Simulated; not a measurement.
# A two-dimensional sheet of ZrSe₂: a line through a two-coordinate scan

Aim: follow the energy of a two-dimensional sheet of ZrSe₂ (3 atoms in the cell) along one coordinate, thickness: height of Se3 above Se1, all heights scaled alike, with the other held at lattice constant a of the sheet (both vectors scaled alike) = 3.755 Å.

The COD entry's cell or inner coordinates are ideal or old and differ from later refinements, so a difference from it is no clean test against experiment.

Method: DFT PBE+D3(BJ), scalar-relativistic, plane waves, PAW.

23 further runs of the same task are left out: 1 that didn't finish, 22 set aside as unsound or not needed. Runs told in other sessions of the task aren't counted.

## (1) The starting structure

The structure is trigonal, space group P-3m1 (No. 164). Conventional cell: a = 3.755 Å, b = 3.755 Å, c = 32.393 Å, α = 90.00°, β = 90.00°, γ = 120.00°. Se (site symmetry 3m) is surrounded by 3 Zr at 2.64 Å. Zr (site symmetry -3m) has 6 Se at 2.64 Å in its first shell of neighbours.

As a file:

```cif
data_structure
_symmetry_space_group_name_H-M 'P 1'
_symmetry_Int_Tables_number 1
_cell_length_a 3.7550
_cell_length_b 3.7550
_cell_length_c 32.3927
_cell_angle_alpha 90.000
_cell_angle_beta 90.000
_cell_angle_gamma 120.000
_cell_volume 395.55
loop_
_atom_site_label
_atom_site_type_symbol
_atom_site_fract_x
_atom_site_fract_y
_atom_site_fract_z
_atom_site_occupancy
Se1 Se 0.66667 0.33333 0.45335 1
Zr1 Zr 0.00000 0.00000 0.50000 1
Se2 Se 0.33333 0.66667 0.54665 1
```

This is the geometry of the first run shown, built on a cell relaxed beforehand with the same method.

## (2) Plan of the line

Atoms count from 1 in the order of the input.

The lattice constant and the thickness of a sheet are varied, nothing relaxed.

First coordinate, lattice constant a of the sheet (both vectors scaled alike): 7 values from 3.529 to 3.980 Å. Second coordinate, thickness: height of Se3 above Se1, all heights scaled alike: 7 values from 2.939 to 3.436 Å.

Nothing else is relaxed. Points are written as (first, second).

## (3) Point (3.755 Å, 3.022 Å)

The sheet is isolated along c: the input cuts the Coulomb interaction between periodic copies.

File input.yaml:

```yaml
crystal:
  lattice:
    - [3.755, 0.0, 0.0]
    - [-1.8775, 3.2519253912, 0.0]
    - [0.0, 0.0, 32.3926861779]
  atoms:
    - { symbol: Se, position: [0.6666666667, 0.3333333333, 0.4533536678] }
    - { symbol: Zr, position: [0.0, 0.0, 0.5] }
    - { symbol: Se, position: [0.3333333333, 0.6666666667, 0.5466463322] }
  periodic: [true, true, false]
basis:
  ecutwfc: 420
kpoints:
  mp_grid: { grid: [12, 12, 1] }
hamiltonian:
  xc: pbe
  pseudopotentials: { kind: paw, paw: { folder: soft_1 } }
  dispersion: d3bj
scf:
  occupations: { method: gaussian, width: 0.02 }
output:
  forces: true
  stress: true
  eigenvalues: true
```

Command:

```sh
> dft run input.yaml --threads 1 --pin off --max-ram 3072MiB --backend cpu --events-out ev --progress --plain --runs-dir out
```

Standard output (excerpt; [...] marks lines left out):

```text
Warning: RAYON_NUM_THREADS=1 ignored (pool sized by the plan → 1); use --threads N
[...]
Pseudopotentials: kind: paw
Pseudopotential: Se, paw, valence charge 16, recommended cutoff 420 eV (normal), <dir>
Pseudopotential: Zr, paw, valence charge 12, recommended cutoff 420 eV (normal), <dir>
Functional definition: PBE
[...]
Crystal: 3 atoms, lattice volume = 395.546 Å³
Basis set: ecut = 420 eV, 7801 PW (Γ), exchange–correlation on 54×54×450 points (8 copies of the dense FFT grid, shifted against one another)
Bands: 27, of which v1, the nominal top of the filled ones, is band 22 counted from 1 (21 counted from 0)
Symmetry: 12 space group operations
Space group: P-3m1 (ITA 164), of the structure as read, at distance tolerance 7.3e-5 Å
k-points: 19 of 144
[...]
SCF iter   1: F=—  HF=-15127.330345 eV  |F-HF|=—  |Δ(HF+E_count)|=         —  Δρ=1.67e-2  dr2=1.67e0  ethr=3.10e-3  ⟨swp⟩=13.8  Hψ=3384  notcnv=0
[...]
SCF iter   8: F=-15126.844241 eV  HF=-15126.844240 eV  |F-HF|=5.83e-8  |Δ(HF+E_count)|=   2.79e-7  Δρ=3.57e-6  dr2=4.37e-8  ethr=2.27e-10  ⟨swp⟩=19.6  Hψ=3368  notcnv=0
[...]
SCF converged after 8 iterations
Free energy (F): -15126.844241 eV
[...]
E sigma→0 (E₀):  -15126.844241 eV
Fermi energy:    -5.294162 eV
[...]
--- Forces (eV/Å), atoms counted from 1 ---
  atom   1  Se    -0.00000000    -0.00000000    -0.88256341
  atom   2  Zr     0.00000000     0.00000000     0.00000000
  atom   3  Se    -0.00000000     0.00000000     0.88256341
[...]
--- 2D stress c σ (N/m, compression-positive) ---
        2.082417       0.000000       0.000000
        0.000000       2.082417       0.000000
        0.000000       0.000000       0.000000
  P = ½ c Tr σ = 2.0824 N/m
--- Band table (eV; the first three rows and the last of 19) ---
[...]
```

It took 12 s on 1 thread of Arm Neoverse V2, shared host; peak memory 0.59 GiB.

Read from this run: gap on the mesh 0.60 eV (a mesh can miss band crossings, so it may be none).

## (4) The run at (3.755 Å, 3.188 Å)

Changes to input.yaml since step 3:

```diff
@@ -6,5 +6,5 @@
   atoms:
-    - { symbol: Se, position: [0.6666666667, 0.3333333333, 0.4533536678] }
+    - { symbol: Se, position: [0.6666666667, 0.3333333333, 0.450791361] }
     - { symbol: Zr, position: [0.0, 0.0, 0.5] }
-    - { symbol: Se, position: [0.3333333333, 0.6666666667, 0.5466463322] }
+    - { symbol: Se, position: [0.3333333333, 0.6666666667, 0.549208639] }
   periodic: [true, true, false]
```

Command:

```sh
> dft run input.yaml --threads 1 --pin off --max-ram 3072MiB --backend cpu --events-out ev --progress --plain --runs-dir out
```

Standard output (excerpt; [...] marks lines left out):

```text
Warning: RAYON_NUM_THREADS=1 ignored (pool sized by the plan → 1); use --threads N
[...]
[... 4 set-up lines as earlier in the session ...]
[...]
Crystal: 3 atoms, lattice volume = 395.546 Å³
Basis set: ecut = 420 eV, 7801 PW (Γ), exchange–correlation on 54×54×450 points (8 copies of the dense FFT grid, shifted against one another)
Bands: 27, of which v1, the nominal top of the filled ones, is band 22 counted from 1 (21 counted from 0)
[... 2 set-up lines as earlier in the session ...]
k-points: 19 of 144
[...]
SCF iter   1: F=—  HF=-15127.397863 eV  |F-HF|=—  |Δ(HF+E_count)|=         —  Δρ=1.67e-2  dr2=1.69e0  ethr=3.10e-3  ⟨swp⟩=13.8  Hψ=3282  notcnv=0
[...]
SCF iter   9: F=-15126.916196 eV  HF=-15126.916196 eV  |F-HF|=1.76e-9  |Δ(HF+E_count)|=   4.24e-9  Δρ=8.41e-7  dr2=5.18e-9  ethr=2.27e-10  ⟨swp⟩=18.1  Hψ=2879  notcnv=0
[...]
SCF converged after 9 iterations
Free energy (F): -15126.916196 eV
[...]
E sigma→0 (E₀):  -15126.916196 eV
Fermi energy:    -5.330762 eV
[...]
--- Forces (eV/Å), atoms counted from 1 ---
  atom   1  Se     0.00000000    -0.00000000     0.00362117
  atom   2  Zr     0.00000000     0.00000000     0.00000000
  atom   3  Se     0.00000000     0.00000000    -0.00362117
[...]
--- 2D stress c σ (N/m, compression-positive) ---
       -0.016444       0.000000       0.000000
       -0.000000      -0.016444       0.000000
        0.000000       0.000000       0.000000
  P = ½ c Tr σ = -0.0164 N/m
--- Band table (eV; the first three rows and the last of 19) ---
[...]
```

It took 12 s on 1 thread of Arm Neoverse V2, shared host; peak memory 0.59 GiB.

From the log: gap on the mesh 0.38 eV (a mesh can miss band crossings, so it may be none).

## (5) Grid point (3.755 Å, 3.270 Å)

Changes to input.yaml since step 4:

```diff
@@ -6,5 +6,5 @@
   atoms:
-    - { symbol: Se, position: [0.6666666667, 0.3333333333, 0.450791361] }
+    - { symbol: Se, position: [0.6666666667, 0.3333333333, 0.4495256432] }
     - { symbol: Zr, position: [0.0, 0.0, 0.5] }
-    - { symbol: Se, position: [0.3333333333, 0.6666666667, 0.549208639] }
+    - { symbol: Se, position: [0.3333333333, 0.6666666667, 0.5504743568] }
   periodic: [true, true, false]
```

Command:

```sh
> dft run input.yaml --threads 1 --pin off --max-ram 3072MiB --backend cpu --events-out ev --progress --plain --runs-dir out
```

Standard output (excerpt; [...] marks lines left out):

```text
Warning: RAYON_NUM_THREADS=1 ignored (pool sized by the plan → 1); use --threads N
[...]
[... 4 set-up lines as earlier in the session ...]
[...]
Crystal: 3 atoms, lattice volume = 395.546 Å³
Basis set: ecut = 420 eV, 7801 PW (Γ), exchange–correlation on 54×54×450 points (8 copies of the dense FFT grid, shifted against one another)
Bands: 27, of which v1, the nominal top of the filled ones, is band 22 counted from 1 (21 counted from 0)
[... 2 set-up lines as earlier in the session ...]
k-points: 19 of 144
[...]
SCF iter   1: F=—  HF=-15127.380085 eV  |F-HF|=—  |Δ(HF+E_count)|=         —  Δρ=1.68e-2  dr2=1.73e0  ethr=3.10e-3  ⟨swp⟩=14.2  Hψ=3301  notcnv=0
[...]
SCF iter   8: F=-15126.898942 eV  HF=-15126.898942 eV  |F-HF|=1.36e-8  |Δ(HF+E_count)|=   9.70e-8  Δρ=3.84e-6  dr2=5.70e-8  ethr=2.27e-10  ⟨swp⟩=18.5  Hψ=3082  notcnv=0
[...]
SCF converged after 8 iterations
Free energy (F): -15126.898942 eV
[...]
E sigma→0 (E₀):  -15126.898942 eV
Fermi energy:    -5.340204 eV
[...]
--- Forces (eV/Å), atoms counted from 1 ---
  atom   1  Se     0.00000000    -0.00000000     0.41403182
  atom   2  Zr     0.00000000     0.00000000     0.00000000
  atom   3  Se    -0.00000000     0.00000000    -0.41403182
[...]
--- 2D stress c σ (N/m, compression-positive) ---
       -0.883345      -0.000000      -0.000000
        0.000000      -0.883345       0.000000
        0.000000       0.000000       0.000000
  P = ½ c Tr σ = -0.8833 N/m
--- Band table (eV; the first three rows and the last of 19) ---
[...]
```

Wall time 12 s (1 thread of Arm Neoverse V2, shared host); peak memory 0.59 GiB.

Read from this run: gap on the mesh 0.27 eV (a mesh can miss band crossings, so it may be none).

## (6) The run at (3.755 Å, 3.353 Å)

Changes to input.yaml since step 5:

```diff
@@ -6,5 +6,5 @@
   atoms:
-    - { symbol: Se, position: [0.6666666667, 0.3333333333, 0.4495256432] }
+    - { symbol: Se, position: [0.6666666667, 0.3333333333, 0.4482444898] }
     - { symbol: Zr, position: [0.0, 0.0, 0.5] }
-    - { symbol: Se, position: [0.3333333333, 0.6666666667, 0.5504743568] }
+    - { symbol: Se, position: [0.3333333333, 0.6666666667, 0.5517555102] }
   periodic: [true, true, false]
```

Command:

```sh
> dft run input.yaml --threads 1 --pin off --max-ram 3072MiB --backend cpu --events-out ev --progress --plain --runs-dir out
```

Standard output (excerpt; [...] marks lines left out):

```text
Warning: RAYON_NUM_THREADS=1 ignored (pool sized by the plan → 1); use --threads N
[...]
[... 4 set-up lines as earlier in the session ...]
[...]
Crystal: 3 atoms, lattice volume = 395.546 Å³
Basis set: ecut = 420 eV, 7801 PW (Γ), exchange–correlation on 54×54×450 points (8 copies of the dense FFT grid, shifted against one another)
Bands: 27, of which v1, the nominal top of the filled ones, is band 22 counted from 1 (21 counted from 0)
[... 2 set-up lines as earlier in the session ...]
k-points: 19 of 144
[...]
SCF iter   1: F=—  HF=-15127.336928 eV  |F-HF|=—  |Δ(HF+E_count)|=         —  Δρ=1.69e-2  dr2=1.79e0  ethr=3.10e-3  ⟨swp⟩=14.4  Hψ=3239  notcnv=0
[...]
SCF iter   8: F=-15126.848007 eV  HF=-15126.848007 eV  |F-HF|=1.32e-8  |Δ(HF+E_count)|=   3.39e-7  Δρ=1.55e-6  dr2=8.33e-9  ethr=2.27e-10  ⟨swp⟩=16.7  Hψ=3600  notcnv=0
[...]
SCF converged after 8 iterations
Free energy (F): -15126.848007 eV
[...]
E sigma→0 (E₀):  -15126.848007 eV
Fermi energy:    -5.345320 eV
[...]
--- Forces (eV/Å), atoms counted from 1 ---
  atom   1  Se     0.00000000    -0.00000000     0.80992342
  atom   2  Zr     0.00000000     0.00000000     0.00000000
  atom   3  Se     0.00000000     0.00000000    -0.80992342
[...]
--- 2D stress c σ (N/m, compression-positive) ---
       -1.655951       0.000000       0.000000
       -0.000000      -1.655951       0.000000
        0.000000       0.000000       0.000000
  P = ½ c Tr σ = -1.6560 N/m
--- Band table (eV; the first three rows and the last of 19) ---
[...]
```

Wall time 12 s (1 thread of Arm Neoverse V2, shared host); peak memory 0.6 GiB.

Read from this run: gap on the mesh 0.17 eV (a mesh can miss band crossings, so it may be none).

## (7) Grid point (3.755 Å, 3.436 Å)

Changes to input.yaml since step 6:

```diff
@@ -6,5 +6,5 @@
   atoms:
-    - { symbol: Se, position: [0.6666666667, 0.3333333333, 0.4482444898] }
+    - { symbol: Se, position: [0.6666666667, 0.3333333333, 0.4469633364] }
     - { symbol: Zr, position: [0.0, 0.0, 0.5] }
-    - { symbol: Se, position: [0.3333333333, 0.6666666667, 0.5517555102] }
+    - { symbol: Se, position: [0.3333333333, 0.6666666667, 0.5530366636] }
   periodic: [true, true, false]
```

Command:

```sh
> dft run input.yaml --threads 1 --pin off --max-ram 3072MiB --backend cpu --events-out ev --progress --plain --runs-dir out
```

Standard output (excerpt; [...] marks lines left out):

```text
Warning: RAYON_NUM_THREADS=1 ignored (pool sized by the plan → 1); use --threads N
[...]
[... 4 set-up lines as earlier in the session ...]
[...]
Crystal: 3 atoms, lattice volume = 395.546 Å³
Basis set: ecut = 420 eV, 7801 PW (Γ), exchange–correlation on 54×54×450 points (8 copies of the dense FFT grid, shifted against one another)
Bands: 27, of which v1, the nominal top of the filled ones, is band 22 counted from 1 (21 counted from 0)
[... 2 set-up lines as earlier in the session ...]
k-points: 19 of 144
[...]
SCF iter   1: F=—  HF=-15127.262775 eV  |F-HF|=—  |Δ(HF+E_count)|=         —  Δρ=1.70e-2  dr2=1.86e0  ethr=3.10e-3  ⟨swp⟩=14.3  Hψ=3213  notcnv=0
[...]
SCF iter   9: F=-15126.765066 eV  HF=-15126.765066 eV  |F-HF|=5.54e-9  |Δ(HF+E_count)|=   3.40e-9  Δρ=7.18e-7  dr2=2.47e-9  ethr=2.27e-10  ⟨swp⟩=17.1  Hψ=2785  notcnv=0
[...]
SCF converged after 9 iterations
Free energy (F): -15126.765066 eV
[...]
E sigma→0 (E₀):  -15126.765052 eV
Entropy (-TS):   -0.000028 eV (-0.009 meV/atom)
Fermi energy:    -5.346558 eV
[...]
--- Forces (eV/Å), atoms counted from 1 ---
  atom   1  Se    -0.00000000    -0.00000000     1.18475097
  atom   2  Zr     0.00000000    -0.00000000     0.00000000
  atom   3  Se     0.00000000     0.00000000    -1.18475097
[...]
--- 2D stress c σ (N/m, compression-positive) ---
       -2.331639       0.000000       0.000000
        0.000000      -2.331639       0.000000
        0.000000       0.000000       0.000000
  P = ½ c Tr σ = -2.3316 N/m
--- Band table (eV; the first three rows and the last of 19) ---
[...]
```

It took 12 s on 1 thread of Arm Neoverse V2, shared host; peak memory 0.6 GiB.

From the log: gap on the mesh 0.06 eV (a mesh can miss band crossings, so it may be none).

## (8) Results

```
thickness: height of Se3 above Se1, all heights scaled alike (Å)  step  energy (meV/atom)  slope (meV/atom per Å)  band gap on the k-mesh (eV)
                                                           2.939     –                 55                    −451                         0.72
                                                           3.022     3                 24                    −294                         0.60
                                                           3.105     –                  6                    −144                         0.49
                                                           3.188     4                  0                       1                         0.38
                                                           3.270     5                  6                     138                         0.27
                                                           3.353     6                 23                     270                         0.17
                                                           3.436     7                 50                     395                         0.06
```

Energies count from the lowest point of the line. Rows without a step come from runs not printed here or follow by symmetry. Slopes come from the forces (and the stress, where the cell changes), not from differences of energies.

The lowest point computed on the line is at 3.188 Å. Energies and slopes round the minimum, fitted together, put the minimum at 3.1875 Å, with a curvature of about 1700 meV/atom per Å². The highest point computed, at 2.939 Å, lies 55 meV/atom above the lowest. This is one cut through a surface in two coordinates; it holds the lowest point sampled, which need not be a minimum. The gap on the mesh closes on part of the grid.

The gaps are Kohn-Sham values of a semilocal functional, not quasiparticle or optical gaps. Such gaps usually fall short of the measured ones.
